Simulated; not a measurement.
Crystal: Ga2AsP.

```
As Ga P
1.0
     1.96511    1.13456    6.41726
    -1.96511    1.13456    6.41726
     0.00000   -2.26911    6.41726
As Ga P
1 2 1
Cartesian
  0.0000 0.0000 16.8466
  0.0000 0.0000 9.5779
  0.0000 0.0000 0.0471
  0.0000 0.0000 7.2190
```

The cell comes from a database or a generator and needn't be the stable form of this composition.

- Program: an electronic-structure code
- Task: relaxation of cell and atoms
- Functional: PBEsol
- Dispersion: D4
- Potentials or basis: built-in PAW
- Cutoff: 420 eV (not typed: the program's choice for these potentials)
- k mesh: 8 × 8 × 8
- Occupations: fermi-dirac, width 0.05 eV
- Spin: no spin polarisation

At the start: volume 21.46 Å³/atom.

Where does the relaxation end?

It ends after 4 steps and the volume is 20.88 Å³/atom (-2.7 %); space group R3m (No. 160, to 0.05 Å).

Step by step:
```csv
step,energy change (eV),largest force (eV/Å),volume (Å³)
1,0.0000,0.0241,85.84
2,-0.0149,0.0303,84.02
3,-0.0157,0.0051,83.53
4,-0.0153,0.0052,83.53
```

Final structure:
```yaml
crystal:
  lattice:
    - [1.94692, 1.12405, 6.36122]
    - [-1.94692, 1.12405, 6.36122]
    - [0.00000, -2.24810, 6.36122]
  atoms:
    - { symbol: As, position: [0.87525, 0.87525, 0.87525] }
    - { symbol: Ga, position: [0.49738, 0.49738, 0.49738] }
    - { symbol: Ga, position: [0.00255, 0.00255, 0.00255] }
    - { symbol: P, position: [0.37482, 0.37482, 0.37482] }
```

Caveat: the plane-wave basis is chosen anew once the cell has moved, so the energies of steps on either side of that aren't comparable; the PAW data sets come from PBE, with cores solved anew for the run's functional, which leaves a small shift of forces and pressure.

Timing: the PBEsol+D4 cell relaxation behind this (4 atoms in its input) took 39 s on 2 threads of Arm Neoverse V1, with a peak memory of 0.45 GiB. Command: `dft run input.yaml --threads 2 --pin off --max-ram 5632MiB --backend cpu --events-out ev --progress --plain --runs-dir out`. The host was shared with other jobs. The program was a development build.
